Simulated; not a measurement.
## GaAgSe2: settings compared

The input file (plane waves):

```yaml
crystal:
  lattice:
    - [0.0, 6.040659, 0.0]
    - [6.040659, 0.0, 0.0]
    - [3.020329, 3.020329, -5.485597]
  atoms:
    - { symbol: Ag, position: [0.0, 0.0, 0.0] }
    - { symbol: Ag, position: [0.75, 0.25, 0.5] }
    - { symbol: Ga, position: [0.5, 0.5, 0.0] }
    - { symbol: Ga, position: [0.25, 0.75, 0.5] }
    - { symbol: Se, position: [0.375, 0.4133, 0.75] }
    - { symbol: Se, position: [0.5867, 0.125, 0.25] }
    - { symbol: Se, position: [0.875, 0.8367, 0.75] }
    - { symbol: Se, position: [0.1633, 0.625, 0.25] }
  symmetry: { tolerance: 0.0003 }
kpoints:
  mp_grid: { grid: [4, 4, 4], shift: [0, 0, 0] }
magnetization:
  spin_polarized: false
scf:
  occupations: { method: fermi_dirac }
hamiltonian:
  pseudopotentials: { kind: paw }
  xc: r2scan
basis:
  ecutwfc: 500
output:
  forces: true
  stress: true
  eigenvalues: true
```

The command:

```bash
dft run input.yaml --threads 1 --pin off --max-ram 2560MiB --backend cpu --events-out ev --progress --plain --runs-dir out
```

Origin of the cell: a database entry, scaled a little.

The smearing width isn't typed, so it takes its default of 0.1 eV.

Output of this run (shortened):

```
Pseudopotentials: kind: paw
Pseudopotential: Ag, paw, valence charge 19, recommended cutoff 500 eV (meta_gga), Ag.paw
Pseudopotential: Ga, paw, valence charge 13, recommended cutoff 500 eV (meta_gga), Ga.paw
Pseudopotential: Se, paw, valence charge 16, recommended cutoff 500 eV (meta_gga), Se.paw
Functional definition: r2SCAN
  exchange = r2scan_x(k0 = k0, k1 = k1, a1 = a1)
  correlation = r2scan_c
Crystal: 8 atoms, lattice volume = 200.167 Å³
Basis set: ecut = 500 eV, 5061 PW (Γ), exchange–correlation on 180×180×216 points (64 copies of the dense FFT grid, shifted against one another)
Bands: 77, of which v1, the nominal top of the filled ones, is band 64 counted from 1 (63 counted from 0)
Symmetry: 8 space group operations
[… 11 lines left out …]
Initial density: superposition of atomic densities (neutral atoms: chi_scale 0, normalization atom), corrected by the library's trained network
Functional: x = r2scan, c = r2scan; τ floored in thin density (d = 2e-4 eV/Å³)
SCF iter   1: F=—  HF=-44705.224242 eV  Δρ=7.47e-3  dr2=7.03e-2  dr2_τ=2.18e-2  defer=12
SCF iter   2: F=—  HF=-44705.241772 eV  Δρ=3.11e-3  dr2=1.07e-2  dr2_τ=1.42e-3  defer=52
SCF iter   3: F=—  HF=-44705.243057 eV  Δρ=1.65e-3  dr2=2.82e-3  dr2_τ=1.09e-4  defer=26
SCF iter   4: F=—  HF=-44705.243412 eV  Δρ=2.66e-4  dr2=1.41e-4  dr2_τ=6.26e-6  defer=26
SCF iter   5: F=—  HF=-44705.243422 eV  Δρ=1.19e-4  dr2=3.11e-5  dr2_τ=8.59e-7  defer=26
SCF iter   6: F=—  HF=-44705.243365 eV  Δρ=3.38e-5  dr2=2.67e-6  dr2_τ=9.44e-8  defer=26
SCF iter   7: F=—  HF=-44705.243366 eV  Δρ=8.28e-6  dr2=2.06e-7  dr2_τ=7.83e-9  defer=26
SCF iter   8: F=-44705.243366 eV  HF=-44705.243366 eV  Δρ=3.67e-6  dr2=3.44e-8  dr2_τ=9.27e-10
SCF 1 converged in 8 iterations: F = -44705.243366 eV  dr2 = 3.44e-8
SCF converged after 8 iterations
Free energy (F): -44705.243366 eV
Harris-Foulkes:  -44705.243366 eV  (|F-HF|=6.08e-9)
Internal energy: -44705.242508 eV  (E = F + TS)
E sigma→0 (E₀):  -44705.242937 eV
Entropy (-TS):   -0.000857 eV (-0.107 meV/atom)
Fermi energy:    7.916920 eV
--- Per-component energies (eV) ---
  E_band       = -2566.221695
  E_kinetic    = 1760.970001
  E_local      = -20682.429648  (includes V_loc(G=0)·N_el)
  E_nonlocal   = -1356.191787
  E_hartree    = 9800.312705
  E_xc         = -870.963648
  E_vxc        = -1062.610194  (∫ρ·V_xc dr)
  E_paw        = -19561.505182  (= ΣΔE_a)
  E_vpaw       = -891.265018  (= ΣTr[D̂ρ^β])
  E_aug_tail   = -0.000803  (compensation charges beyond the density's cutoff)
  E_vtau       = 64.669981  (kinetic-family band-sum trace: ∫τ·v_τ [+ j·A + Jᵃ·Aᵃ] dr)
  E_ewald      = -13786.050305
  E_core_change = -9.383842  (= ΣΔE_core)
  E_smearing   = -0.000857  (= −TS)
  Σ components = -44705.243366   (vs F -44705.243366, Δ=0.00e0)
--- Forces (eV/Å), atoms counted from 1 ---
  atom   1  Ag     0.000000    -0.000000     0.000000
[… 2 lines left out …]
  atom   4  Ga     0.000000    -0.000000     0.000000
  atom   5  Se    -0.283048     0.000000     0.000000
  atom   6  Se    -0.000000     0.283048    -0.000000
  atom   7  Se     0.283048    -0.000000    -0.000000
  atom   8  Se     0.000000    -0.283048     0.000000
  max |Σ_I F_I| component: 7.58e-17 eV/Å
--- Stress (GPa, compression-positive) ---
       -0.059174       0.000000      -0.000000
        0.000000      -0.059174      -0.000000
       -0.000000      -0.000000      -0.086138
  P = ⅓ Tr σ = -0.0682 GPa (-0.682 kbar)
```

The same input was run again with these changes:

1. `crystal.symmetry` { tolerance: 0.0003 } → { detect: false }; `scf.mixing.preconditioner` default → ldos; `kpoints.mp_grid.grid` [4, 4, 4] → [5, 5, 5]
2. `kpoints.mp_grid.shift` [0, 0, 0] → [0.5, 0.5, 0.5]; `kpoints.mp_grid.grid` [4, 4, 4] → [5, 5, 5]; `scf.algorithm` default → density_mixing
3. `basis.ecutwfc` 500 → "520 ev"; `scf.max_iter` default → 80

```tsv
run	end	SCF iterations	P (GPa)	max force component (eV/Å)	moment (μB)	ΔE(σ→0) (meV/atom)
base	converged	8	-0.07	0.283	–	0
1	converged	7	-0.06	0.285	–	-0.33
2	converged	8	-0.06	0.286	–	-0.49
3	input refused	0	–	–	–	–
```

Energies are compared only where functional, datasets, charge and starting cell are the same.

Run 2: the k mesh keeps only part of the crystal's symmetry.

The base run took 17 s on 1 thread of Intel(R) Xeon(R) 6975P-C (Granite Rapids) (shared host), peak memory 0.96 GiB, from the program's own first density.
